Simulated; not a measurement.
**LiC: a line through an energy map**

One line of a two-coordinate grid on LiC (Immm, No. 71; 4 atoms in the cell): shift of C3 along [0 1 0] is varied, at volume per atom at fixed shape = 10.86 Å³.

Computed with an electronic-structure code (DFT PBEsol, scalar-relativistic, plane waves, PAW, unless a step's input says otherwise).

16 further runs of the same task are left out: 16 set aside as unsound or not needed.

## Step 1: The structure to begin with

The structure is orthorhombic, space group Immm (No. 71). Conventional cell: a = 3.573 Å, b = 4.805 Å, c = 5.305 Å, α = 90.00°, β = 90.00°, γ = 90.00°. Around Li (site symmetry mm2) lie 6 C at 2.18 to 2.35 Å. C (site symmetry m2m) has 1 C at 1.26 Å as nearest neighbours.

Structure file:

```
CELL_PARAMETERS angstrom
-1.78673 2.40247 2.65249
1.78673 -2.40247 2.65249
1.78673 2.40247 -2.65249
ATOMIC_POSITIONS crystal
Li 0.73856 0.23856 0.50000
Li 0.26144 0.76144 0.50000
C 0.13078 0.00000 0.13078
C 0.86922 0.00000 0.86922
```

This cell was relaxed beforehand with the same method: volume 11.39 Å³/atom, gap on the mesh 3.16 eV.

## Step 2: Plan of the line

Atoms count from 1 in the order of the input.

The energy is mapped over a free internal coordinate and the cell.

First coordinate, shift of C3 along [0 1 0], its symmetry partners moved as symmetry demands (measured in the relaxed cell): 7 values from −0.15 Å. Second coordinate, volume per atom at fixed shape: 7 values from 9.79 to 12.98 Å³.

Nothing else is relaxed (all other coordinates fixed). Energies count from the relaxed crystal. Points are written as (first, second).

## Step 3: Grid point (−0.10 Å, 10.86 Å³)

Contents of input.yaml:

```yaml
crystal:
  lattice:
    - [-1.7585146447, 2.3645262658, 2.6105961652]
    - [1.7585146447, -2.3645262658, 2.6105961652]
    - [1.7585146447, 2.3645262658, -2.6105961652]
  atoms:
    - { symbol: Li, position: [0.7385573438, 0.2385573438, 0.5] }
    - { symbol: Li, position: [0.2614426562, 0.7614426562, 0.5] }
    - { symbol: C, position: [0.1099687064, 0.0, 0.1099687064] }
    - { symbol: C, position: [0.8900312936, 0.0, 0.8900312936] }
basis:
  ecutwfc: 520.0
kpoints:
  mp_grid: { grid: [8, 8, 8] }
hamiltonian:
  xc: pbesol
  pseudopotentials: { kind: paw }
scf:
  occupations: { method: gaussian, width: 0.05 }
output:
  forces: true
  stress: true
  eigenvalues: true
  write_density: true
  write_potential: true
  elf: true
  volumetric_format: npy
```

Run with:

```console
$ dft run input.yaml --threads 1 --pin off --max-ram 2048MiB --backend cpu --events-out ev --progress --plain --runs-dir out
```

What it wrote (excerpt; [...] marks lines left out):

```text
Warning: RAYON_NUM_THREADS=1 ignored (pool sized by the plan → 1); use --threads N
[...]
Pseudopotentials: kind: paw
Pseudopotential: Li, paw, valence charge 3, recommended cutoff 420 eV (normal), Li.paw
Pseudopotential: C, paw, valence charge 4, recommended cutoff 420 eV (normal), C.paw
Functional definition: PBEsol
[...]
Crystal: 4 atoms, lattice volume = 43.420 Å³
Basis set: ecut = 520 eV, 1171 PW (Γ), exchange–correlation on 60×60×60 points (8 copies of the dense FFT grid, shifted against one another)
Bands: 11, of which v1, the nominal top of the filled ones, is band 7 counted from 1 (6 counted from 0)
Symmetry: 8 space group operations
Space group: Immm (ITA 71), of the structure as read, at distance tolerance 3.5e-5 Å
k-points: 95 of 512
[...]
SCF iter   1: F=—  HF=-896.269008 eV  |F-HF|=—  |Δ(HF+E_count)|=         —  Δρ=7.84e-3  dr2=2.64e-2  ethr=1.77e-3  ⟨swp⟩=4.8  Hψ=6024  notcnv=0
[...]
SCF iter   6: F=-896.263650 eV  HF=-896.263650 eV  |F-HF|=8.65e-10  |Δ(HF+E_count)|=   2.50e-7  Δρ=1.99e-6  dr2=7.21e-10  ethr=3.63e-10  ⟨swp⟩=6.0  Hψ=5781  notcnv=0
[...]
SCF converged after 6 iterations
Free energy (F): -896.263650 eV
[...]
E sigma→0 (E₀):  -896.263650 eV
Fermi energy:    3.458749 eV
[...]
--- Forces (eV/Å), atoms counted from 1 ---
  atom   1  Li     0.00000000     0.00000000    -0.09644628
  atom   2  Li    -0.00000000    -0.00000000     0.09644628
  atom   3  C     -0.00000000    32.75560300     0.00000000
  atom   4  C      0.00000000   -32.75560300    -0.00000000
[...]
--- Stress (GPa, compression-positive) ---
        0.263835       0.000000       0.000000
        0.000000     122.427636      -0.000000
        0.000000      -0.000000       0.456198
  P = ⅓ Tr σ = 41.0492 GPa (410.492 kbar)
--- Band table (eV; the first three rows and the last of 95) ---
  k-point 0: bands = ["-41.1765", "-41.1147", "-11.7444", "-0.6754", "-0.0862", "0.0185", "0.2184", "5.6793", "9.7354", "9.7945", "10.8816"]
[...]
```

Run time: 9.1 s. Hardware: 1 thread of Arm Neoverse N1, shared host; peak memory 0.34 GiB.

The maps below are laid out on this run's own conventional cell (a, b, c = 3.517, 4.729, 5.221 Å).

Density in a lattice plane of the grid's cell (edges 4.73 and 5.22 Å, at 0.000 of the third edge), which holds Li and C.

Ten even steps from '0' (0.01 e/Å³) to '9' (8.44 e/Å³):
```
3321110000000000011123
1111100000000000001111
0000000000111000000000
0000000001575100000000
0000000002696200000000
0000000000343000000000
0000000000000000000000
0000000000000000000000
0000000000000000000000
0000000000000000000000
0000000000000000000000
0000000000000000000000
0000000000000000000000
0000000000343000000000
0000000002696200000000
0000000001575100000000
0000000000111000000000
1111100000000000001111
3321110000000000011123
4422210000000000012224
```
Columns run along the first of these edges and rows up along the second, over one cell in 22 and 20 even steps from the bottom left corner. Atoms in the plane (fractional): Li at (0.50, 0.24), Li at (0.50, 0.76), C at (0.11, 0.00), C at (0.89, 0.00).

ELF in the same plane.

Ten even steps from '0' (0.01) to '9' (0.99):
```
8722699984101489996227
8755799841000148997557
7767788401464104887767
6666664105999501466666
4444431017999710134444
1111100004898400001111
0000000000121000000000
0000000000000000000000
0000000000000000000000
0000000000000000000000
0000000000000000000000
0000000000000000000000
0000000000121000000000
1111100004898400001111
4444431017999710134444
6666664105999501466666
7767788401464104887767
8755799841000148997557
8722699984101489996227
8611599996202699995116
```
Columns run along the first of these edges and rows up along the second, over one cell in 22 and 20 even steps from the bottom left corner. Atoms in the plane (fractional): Li at (0.50, 0.24), Li at (0.50, 0.76), C at (0.11, 0.00), C at (0.89, 0.00).

Both are smooth fields of the valence electrons: close to the nuclei they are not physical.

The highest ELF values outside the cores: 0.98 beside C, off the lines to its neighbours, 0.9 Å from C; 0.89 between the atoms, 0.6 Å from C.

That is 715 meV/atom from the zero.

## Step 4: Grid point (−0.05 Å, 10.86 Å³)

input.yaml: that of step 3 with these lines changed.

```diff
@@ -8,4 +8,4 @@
     - { symbol: Li, position: [0.2614426562, 0.7614426562, 0.5] }
-    - { symbol: C, position: [0.1099687064, 0.0, 0.1099687064] }
-    - { symbol: C, position: [0.8900312936, 0.0, 0.8900312936] }
+    - { symbol: C, position: [0.1203746765, 0.0, 0.1203746765] }
+    - { symbol: C, position: [0.8796253235, 0.0, 0.8796253235] }
 basis:
```

Run with:

```console
$ dft run input.yaml --threads 1 --pin off --max-ram 2048MiB --backend cpu --events-out ev --progress --plain --runs-dir out
```

What it wrote:

```text
Warning: RAYON_NUM_THREADS=1 ignored (pool sized by the plan → 1); use --threads N
Engine: dft, aarch64-unknown-linux-gnu
[... 4 set-up lines as earlier in the session ...]
  exchange = pbesol_x
  correlation = pbesol_c
Crystal: 4 atoms, lattice volume = 43.420 Å³
Basis set: ecut = 520 eV, 1171 PW (Γ), exchange–correlation on 60×60×60 points (8 copies of the dense FFT grid, shifted against one another)
Bands: 11, of which v1, the nominal top of the filled ones, is band 7 counted from 1 (6 counted from 0)
[... 2 set-up lines as earlier in the session ...]
k-points: 95 of 512
Non-local potential: Li, projectors of the file, l = 0: 3, l = 1: 2, l = 2: 1
Non-local potential: C, projectors of the file, l = 0: 2, l = 1: 2, l = 2: 1
PAW form: soft (Blöchl's): semilocal exchange-correlation on the pseudo side does not see the compensation charge
PAW frozen core: C, regenerated for the run's functional, and the local potential with it (the file was generated under x = pbe(κ = 0.804, μ = 0.2195149727645171), c = pbe(β = 0.06672455060314922))
PAW one-centre angular grid: Li, 110 points (default); XC on 64 Gauss nodes
PAW one-centre angular grid: C, 110 points (default); XC on 64 Gauss nodes
Initial density: superposition of atomic densities (neutral atoms: chi_scale 0, normalization atom), corrected by the library's trained network
Initial wavefunctions: pseudopotential atomic-orbital guess
Functional: x = pbesol(κ = 0.804, μ = 0.12345679012345678), c = pbesol(β = 0.046)
SCF iter   1: F=—  HF=-898.438539 eV  |F-HF|=—  |Δ(HF+E_count)|=         —  Δρ=6.63e-3  dr2=2.21e-2  ethr=1.77e-3  ⟨swp⟩=5.3  Hψ=5988  notcnv=0
preconditioner: auto → none  [insulator: Δε(μ)=3.688 eV  Ē_g=11.743 eV  σ=0.050 eV  W_gap=1.00  n_scr=12 (ndim 8)  ℏωp=17.8 eV  f_vac=0.007  D(μ)=0.00/eV (n_scr^D=0)  ε∞_Penn≈3.3]
SCF iter   2: F=—  HF=-898.433132 eV  |F-HF|=—  |Δ(HF+E_count)|=   5.41e-3  Δρ=1.79e-3  dr2=1.48e-3  ethr=1.58e-4  ⟨swp⟩=2.7  Hψ=2424  notcnv=0
SCF iter   3: F=—  HF=-898.433468 eV  |F-HF|=—  |Δ(HF+E_count)|=   3.36e-4  Δρ=2.76e-4  dr2=1.84e-5  ethr=1.06e-5  ⟨swp⟩=2.3  Hψ=1515  notcnv=0
SCF iter   4: F=—  HF=-898.433519 eV  |F-HF|=—  |Δ(HF+E_count)|=   5.12e-5  Δρ=3.69e-5  dr2=3.62e-7  ethr=1.31e-7  ⟨swp⟩=2.1  Hψ=1706  notcnv=0
iter 5 did not close the SCF: its close was put off for the readings that it lacked (scf_convergence_deferred on its scf_iter line)
SCF iter   5: F=-898.433520 eV  HF=-898.433520 eV  |F-HF|=1.63e-9  |Δ(HF+E_count)|=   9.10e-7  Δρ=5.72e-6  dr2=9.89e-9  ethr=2.59e-9  ⟨swp⟩=2.0  Hψ=1439  notcnv=0
SCF iter   6: F=-898.433520 eV  HF=-898.433520 eV  |F-HF|=2.59e-10  |Δ(HF+E_count)|=   1.59e-9  Δρ=1.01e-6  dr2=1.56e-10  ethr=7.07e-11  ⟨swp⟩=5.1  Hψ=5317  notcnv=0
SCF 1 converged in 6 iterations: F = -898.433520 eV  dr2 = 1.56e-10
SCF converged after 6 iterations
Free energy (F): -898.433520 eV
Harris-Foulkes:  -898.433520 eV  (|F-HF|=2.59e-10)
Internal energy: -898.433520 eV  (E = F + TS)
E sigma→0 (E₀):  -898.433520 eV
Fermi energy:    3.286358 eV
--- Per-component energies (eV) ---
  E_band       = -189.570785
  E_kinetic    = 226.123131
  E_local      = -544.276803  (includes V_loc(G=0)·N_el)
  E_nonlocal   = -6.650522
  E_hartree    = 159.807648
  E_xc         = -117.143519
  E_vxc        = -146.688579  (∫ρ·V_xc dr)
  E_paw        = -230.578461  (= ΣΔE_a)
  E_vpaw       = -37.693194  (= ΣTr[D̂ρ^β])
  E_aug_tail   = -0.000220  (compensation charges beyond the density's cutoff)
  E_ewald      = -385.756975
  E_core_change = 0.042201  (= ΣΔE_core)
  E_smearing   = -0.000000  (= −TS)
  E_closure    = -0.000000  (closes the sum)
  Σ components = -898.433520   (vs F -898.433520, Δ=0.00e0)
--- Forces (eV/Å), atoms counted from 1 ---
  atom   1  Li     0.00000000     0.00000000    -0.05754115
  atom   2  Li    -0.00000000    -0.00000000     0.05754115
  atom   3  C     -0.00000000    13.04538945     0.00000000
  atom   4  C      0.00000000   -13.04538945    -0.00000000
  max |Σ_I F_I| component: 1.78e-15 eV/Å
--- Stress (GPa, compression-positive) ---
        1.122914       0.000000       0.000000
        0.000000      54.281065      -0.000000
        0.000000      -0.000000       1.240198
  P = ⅓ Tr σ = 18.8814 GPa (188.814 kbar)
--- Band table (eV; the first three rows and the last of 95) ---
  k-point 0: bands = ["-41.0219", "-40.9591", "-11.3793", "-0.6120", "-0.1782", "0.5166", "0.6376", "5.1687", "8.9177", "9.6519", "11.2117"]
  k-point 1: bands = ["-41.0199", "-40.9604", "-11.3345", "-0.9993", "0.0809", "0.3275", "0.5814", "5.5265", "8.2016", "9.9344", "11.0089"]
  k-point 2: bands = ["-41.0149", "-40.9635", "-11.2229", "-1.3882", "-0.2931", "-0.0638", "0.9202", "6.3876", "6.7351", "10.5088", "11.4670"]
  k-point 94: bands = ["-40.9979", "-40.9799", "-11.0712", "-2.2744", "-1.1414", "-0.1836", "0.6088", "8.5769", "10.4147", "10.4234", "11.0538"]
```

Wall time 8.8 s (1 thread of Arm Neoverse N1, shared host); peak memory 0.34 GiB.

The maps below are laid out on this run's own conventional cell (a, b, c = 3.517, 4.729, 5.221 Å).

Density in a lattice plane of the grid's cell (edges 4.73 and 5.22 Å, at 0.000 of the third edge), which holds Li and C.

Values in e/Å³, 12 rows by 10 columns:
```
1.84 1.46 1.16 0.45 0.15 0.11 0.15 0.45 1.15 1.45
0.49 0.47 0.37 0.20 0.53 3.14 0.53 0.20 0.37 0.47
0.12 0.12 0.10 0.08 1.50 8.44 1.50 0.08 0.10 0.12
0.04 0.04 0.04 0.04 0.22 1.43 0.22 0.04 0.04 0.04
0.02 0.02 0.03 0.04 0.06 0.07 0.06 0.04 0.03 0.02
0.01 0.02 0.03 0.05 0.06 0.07 0.06 0.05 0.03 0.02
0.02 0.02 0.03 0.04 0.06 0.07 0.06 0.04 0.03 0.02
0.04 0.04 0.04 0.04 0.22 1.43 0.22 0.04 0.04 0.04
0.12 0.12 0.10 0.08 1.50 8.44 1.50 0.08 0.10 0.12
0.49 0.47 0.37 0.20 0.53 3.14 0.53 0.20 0.37 0.47
1.84 1.45 1.15 0.45 0.15 0.11 0.15 0.45 1.16 1.46
3.49 2.23 1.93 0.65 0.17 0.08 0.17 0.65 1.93 2.23
```
Columns run along the first of these edges and rows up along the second, over one cell in 10 and 12 even steps from the bottom left corner. Atoms in the plane (fractional): Li at (0.50, 0.24), Li at (0.50, 0.76), C at (0.12, 0.00), C at (0.88, 0.00).

ELF in the same plane.

Ten even steps from '0' (0.01) to '9' (0.99):
```
8732699984101489996237
8765799841000148997557
7767788411363114887767
6666664104999501466666
4444431017999610134444
2211100004898400001112
0000000000121000000000
0000000000000000000000
0000000000000000000000
0000000000000000000000
0000000000000000000000
0000000000000000000000
0000000000121000000000
2211100004898400001112
4444431016999710134444
6666664105999401466666
7767788411363114887767
8755799841000148997567
8732699984101489996237
8710589996202699985017
```
Columns run along the first of these edges and rows up along the second, over one cell in 22 and 20 even steps from the bottom left corner. Atoms in the plane (fractional): Li at (0.50, 0.24), Li at (0.50, 0.76), C at (0.12, 0.00), C at (0.88, 0.00).

Both are smooth fields of the valence electrons: close to the nuclei they are not physical.

The highest ELF values outside the cores: 0.98 beside C, off the lines to its neighbours, 0.8 Å from C; 0.89 between the atoms, 0.6 Å from C.

That is 173 meV/atom from the zero.

## Step 5: The run at (0.00 Å, 10.86 Å³)

input.yaml: that of step 4 with these lines changed.

```diff
@@ -8,4 +8,4 @@
     - { symbol: Li, position: [0.2614426562, 0.7614426562, 0.5] }
-    - { symbol: C, position: [0.1203746765, 0.0, 0.1203746765] }
-    - { symbol: C, position: [0.8796253235, 0.0, 0.8796253235] }
+    - { symbol: C, position: [0.1307806467, 0.0, 0.1307806467] }
+    - { symbol: C, position: [0.8692193533, 0.0, 0.8692193533] }
 basis:
```

Run with:

```console
$ dft run input.yaml --threads 1 --pin off --max-ram 2048MiB --backend cpu --events-out ev --progress --plain --runs-dir out
```

What it wrote (excerpt; [...] marks lines left out):

```text
[...]
SCF converged after 6 iterations
Free energy (F): -899.095862 eV
[...]
E sigma→0 (E₀):  -899.095862 eV
Fermi energy:    3.072092 eV
[...]
--- Forces (eV/Å), atoms counted from 1 ---
  atom   1  Li     0.00000000     0.00000000     0.01098416
  atom   2  Li    -0.00000000    -0.00000000    -0.01098416
  atom   3  C     -0.00000000     1.46091914     0.00000000
  atom   4  C      0.00000000    -1.46091914    -0.00000000
[...]
--- Stress (GPa, compression-positive) ---
        1.685209       0.000000       0.000000
        0.000000       9.435762      -0.000000
        0.000000      -0.000000       1.954492
  P = ⅓ Tr σ = 4.3585 GPa (43.585 kbar)
--- Band table (eV; the first three rows and the last of 95) ---
  k-point 0: bands = ["-40.8850", "-40.8211", "-10.9001", "-0.5596", "-0.5153", "1.0373", "1.1693", "4.6592", "8.1218", "9.5553", "11.5754"]
[...]
```

It took 9.3 s on 1 thread of Arm Neoverse N1, shared host; peak memory 0.34 GiB.

That is 7 meV/atom from the zero.

## Step 6: The run at (0.05 Å, 10.86 Å³)

input.yaml: that of step 5 with these lines changed.

```diff
@@ -8,4 +8,4 @@
     - { symbol: Li, position: [0.2614426562, 0.7614426562, 0.5] }
-    - { symbol: C, position: [0.1307806467, 0.0, 0.1307806467] }
-    - { symbol: C, position: [0.8692193533, 0.0, 0.8692193533] }
+    - { symbol: C, position: [0.1411866169, 0.0, 0.1411866169] }
+    - { symbol: C, position: [0.8588133831, 0.0, 0.8588133831] }
 basis:
```

Run with:

```console
$ dft run input.yaml --threads 1 --pin off --max-ram 2048MiB --backend cpu --events-out ev --progress --plain --runs-dir out
```

What it wrote (excerpt; [...] marks lines left out):

```text
[...]
SCF converged after 6 iterations
Free energy (F): -898.884079 eV
[...]
E sigma→0 (E₀):  -898.884079 eV
Fermi energy:    2.900436 eV
[...]
--- Forces (eV/Å), atoms counted from 1 ---
  atom   1  Li     0.00000000     0.00000000     0.11451155
  atom   2  Li    -0.00000000    -0.00000000    -0.11451155
  atom   3  C     -0.00000000    -5.11714072     0.00000000
  atom   4  C      0.00000000     5.11714072    -0.00000000
[...]
--- Stress (GPa, compression-positive) ---
        1.951224       0.000000       0.000000
        0.000000     -18.642334      -0.000000
        0.000000      -0.000000       2.612884
  P = ⅓ Tr σ = -4.6927 GPa (-46.927 kbar)
--- Band table (eV; the first three rows and the last of 95) ---
  k-point 0: bands = ["-40.7663", "-40.7013", "-10.3873", "-0.9226", "-0.4075", "1.4947", "1.6322", "4.1687", "7.4175", "9.4650", "11.9509"]
[...]
```

It took 8.9 s on 1 thread of Arm Neoverse N1, shared host; peak memory 0.34 GiB.

That is 60 meV/atom from the zero.

## Step 7: Point (0.10 Å, 10.86 Å³)

input.yaml: that of step 6 with these lines changed.

```diff
@@ -8,4 +8,4 @@
     - { symbol: Li, position: [0.2614426562, 0.7614426562, 0.5] }
-    - { symbol: C, position: [0.1411866169, 0.0, 0.1411866169] }
-    - { symbol: C, position: [0.8588133831, 0.0, 0.8588133831] }
+    - { symbol: C, position: [0.151592587, 0.0, 0.151592587] }
+    - { symbol: C, position: [0.848407413, 0.0, 0.848407413] }
 basis:
```

Run with:

```console
$ dft run input.yaml --threads 1 --pin off --max-ram 2048MiB --backend cpu --events-out ev --progress --plain --runs-dir out
```

What it wrote (excerpt; [...] marks lines left out):

```text
Warning: RAYON_NUM_THREADS=1 ignored (pool sized by the plan → 1); use --threads N
[...]
[... 4 set-up lines as earlier in the session ...]
[...]
Crystal: 4 atoms, lattice volume = 43.420 Å³
Basis set: ecut = 520 eV, 1171 PW (Γ), exchange–correlation on 60×60×60 points (8 copies of the dense FFT grid, shifted against one another)
Bands: 11, of which v1, the nominal top of the filled ones, is band 7 counted from 1 (6 counted from 0)
[... 2 set-up lines as earlier in the session ...]
k-points: 95 of 512
[...]
SCF iter   1: F=—  HF=-898.193778 eV  |F-HF|=—  |Δ(HF+E_count)|=         —  Δρ=5.72e-3  dr2=1.37e-2  ethr=1.77e-3  ⟨swp⟩=4.3  Hψ=5504  notcnv=0
[...]
SCF iter   6: F=-898.188996 eV  HF=-898.188996 eV  |F-HF|=2.31e-10  |Δ(HF+E_count)|=   3.50e-8  Δρ=8.35e-7  dr2=1.37e-10  ethr=1.80e-10  ⟨swp⟩=5.0  Hψ=5326  notcnv=0
[...]
SCF converged after 6 iterations
Free energy (F): -898.188996 eV
[...]
E sigma→0 (E₀):  -898.188996 eV
Fermi energy:    2.872930 eV
[...]
--- Forces (eV/Å), atoms counted from 1 ---
  atom   1  Li     0.00000000     0.00000000     0.25661016
  atom   2  Li     0.00000000    -0.00000000    -0.25661016
  atom   3  C     -0.00000000    -8.61201396     0.00000000
  atom   4  C      0.00000000     8.61201396    -0.00000000
[...]
--- Stress (GPa, compression-positive) ---
        1.930207       0.000000       0.000000
        0.000000     -34.667645      -0.000000
        0.000000      -0.000000       3.230714
  P = ⅓ Tr σ = -9.8356 GPa (-98.356 kbar)
--- Band table (eV; the first three rows and the last of 95) ---
  k-point 0: bands = ["-40.6661", "-40.5999", "-9.8900", "-1.2687", "-0.3008", "1.8994", "2.0371", "3.7088", "6.8051", "9.3894", "12.1282"]
[...]
```

It took 8.8 s on 1 thread of Arm Neoverse N1, shared host; peak memory 0.34 GiB.

On the map this point reads 234 meV/atom.

(Continued in part 2 of 2.)
